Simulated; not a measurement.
A plane-wave run on Ta2C

The input, for the program (plane waves, PAW):

```yaml
crystal:
  lattice:
    - [3.084391, 0.0, 0.0]
    - [-1.542196, 2.671163, 0.0]
    - [0.0, 0.0, 4.912146]
  atoms:
    - { symbol: Ta, position: [0.3333, 0.6667, 0.25201] }
    - { symbol: Ta, position: [0.6667, 0.3333, 0.74799] }
    - { symbol: C, position: [0.0, 0.0, 0.0] }
  symmetry: { tolerance: 0.0003 }
kpoints:
  mp_grid: { grid: [12, 12, 7], shift: [0, 0, 0] }
  band_path:
    path:
      - [0.0, 0.0, 0.0]
      - [0.5, 1.1e-07, 0.0]
      - [0.33333333, 0.33333344, 0.0]
      - [0.0, 0.0, 0.0]
      - [0.0, 0.0, 0.5]
      - [0.5, 1.1e-07, 0.5]
      - [0.33333333, 0.33333344, 0.5]
      - [0.0, 0.0, 0.5]
      - [0.5, 1.1e-07, 0.5]
      - [0.5, 1.1e-07, 0.0]
      - [0.33333333, 0.33333344, 0.5]
    npoints: 6
magnetization:
  spin_polarized: false
scf:
  occupations: { method: fermi_dirac }
  lower_state_search: "off"
  max_iter: 200
hamiltonian:
  pseudopotentials: { kind: paw }
  xc: pbe
basis:
  ecutwfc: 420
  fft_grid_basis: typed
output:
  forces: true
  stress: true
  eigenvalues: true
  bader: true
  populations: true
  elf: true
  write_potential: true
  volumetric_format: npy
  dos:
    e_range: [-12, 8]
    de: 0.05
    projected: { site_lists: { C: [C], Ta: [Ta] } }
checkpoint:
  read: saved_state
```

The run starts from an earlier solution of this cell. 

Output (shortened):

```
Warning: the atoms were moved onto the symmetric positions of the space group found under crystal.symmetry.tolerance 3.0e-4 (fractional; no operation is sought that the atoms, as they stand in a round, miss by more than twice it, and no atom is moved by as much as it), and the run uses the moved positions.
Pseudopotentials: kind: paw
Pseudopotential: Ta, paw, valence charge 13, recommended cutoff 420 eV (normal), Ta.paw
Pseudopotential: C, paw, valence charge 4, recommended cutoff 420 eV (normal), C.paw
Functional definition: PBE
  exchange = pbe_x(kappa = kappa, mu = beta*pi^2/3)
  correlation = pbe_c(beta = beta)
Crystal: 3 atoms, lattice volume = 40.471 Å³
Basis set: ecut = 420 eV, 773 PW (Γ), exchange–correlation on 48×48×72 points (8 copies of the dense FFT grid, shifted against one another)
Bands: 19, of which v1, the nominal top of the filled ones, is band 15 counted from 1 (14 counted from 0)
Symmetry: 12 space group operations
Space group: P-3m1 (ITA 164), of the structure as read, at distance tolerance 1.0e-3 Å
k-points: 112 of 1008
Initial density: read from a saved state, or passed on in memory by an earlier SCF of this step, an earlier step, the calling program or the single point that the run made first
Functional: x = pbe(κ = 0.804, μ = 0.2195), c = pbe(β = 0.0667)
SCF iter   1: F=—  Δρ=1.12e-3  dr2=2.70e-4
SCF iter   2: F=—  Δρ=6.12e-4  dr2=1.06e-4
SCF iter   3: F=—  Δρ=7.44e-5  dr2=2.90e-6
SCF iter   4: F=—  Δρ=2.28e-5  dr2=2.82e-7
SCF iter   5: F=-20117.2616 eV  Δρ=4.92e-6  dr2=6.97e-9
Free energy (F): -20117.2616 eV
Harris-Foulkes:  -20117.2616 eV  (|F-HF|=1.82e-9)
Internal energy: -20117.2371 eV  (E = F + TS)
E sigma→0 (E₀):  -20117.2494 eV
Entropy (-TS):   -0.0245 eV (-8.161 meV/atom)
Fermi energy:    18.9423 eV
--- Per-component energies (eV) ---
  E_band       = -177.9724
  E_kinetic    = 824.5365
  E_local      = -1164.5267  (includes V_loc(G=0)·N_el)
  E_nonlocal   = 55.4763
  E_hartree    = 405.3516
  E_xc         = -487.4159
  E_vxc        = -470.8595  (∫ρ·V_xc dr)
  E_paw        = -16892.7872  (= ΣΔE_a)
  E_vpaw       = -233.3018  (= ΣTr[D̂ρ^β])
  E_aug_tail   = 0.0003  (compensation charges beyond the density's cutoff)
  E_ewald      = -2857.8720
  E_smearing   = -0.0245  (= −TS)
--- Forces (eV/Å), atoms counted from 1 ---
  atom   1  Ta     0.0000     0.0000     0.3957
  atom   2  Ta     0.0000     0.0000    -0.3957
  atom   3  C      0.0000     0.0000     0.0000
--- Stress (GPa, compression-positive) ---
       10.4946       0.0000       0.0000
        0.0000      10.4946       0.0000
        0.0000       0.0000      10.0938
  P = ⅓ Tr σ = 10.3610 GPa (103.610 kbar)
```

Total energies depend on the potentials used, so only differences within one code and one set of settings carry meaning.

Origin: a database entry at a rescaled volume. Caveats: atoms or cell far from equilibrium.

The run behind this (3 atoms in its input) took 26 s of wall time on one thread (processor not recorded). The program was a development build.
